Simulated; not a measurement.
Crystal: In2Pt (Damiaoite).

```
Pt In
1.0
     0.00000    3.18200    3.18200
     3.18200    0.00000    3.18200
     3.18200    3.18200    0.00000
Pt In
1 2
Direct
  0.00000 0.00000 0.00000
  0.75000 0.75000 0.75000
  0.25000 0.25000 0.25000
```

Base run:

- Program: an electronic-structure code
- Functional: PBEsol
- Potentials or basis: built-in PAW
- Cutoff: 420 eV (not typed: the program's choice for these potentials)
- k mesh: 5 × 5 × 5
- Occupations: fermi-dirac, width 0.05 eV
- Spin: spin-orbit coupling, no magnetisation

Its results: band gap on the k mesh none (metal or under the smearing width); pressure 0.3 GPa.

Q: The run is repeated on the same cell with these changes: functional from PBEsol to LDA. What comes out?

A: Band gap on the k mesh none (metal or under the smearing width); pressure -2.8 GPa.

LDA binds more tightly than PBEsol, so the same cell stands under less pressure.

Caveats: the PAW data sets come from PBE, with cores solved anew for the run's functional, which leaves a small shift of forces and pressure.

Wall-clock times with 3 atoms in the input: PBEsol band structure with spin-orbit coupling, 66 s; LDA band structure with spin-orbit coupling, 68 s. They ran on one thread of Intel Xeon at 2.3 GHz. This isn't a like-for-like benchmark. The hosts were shared with other jobs. The program was a development build.
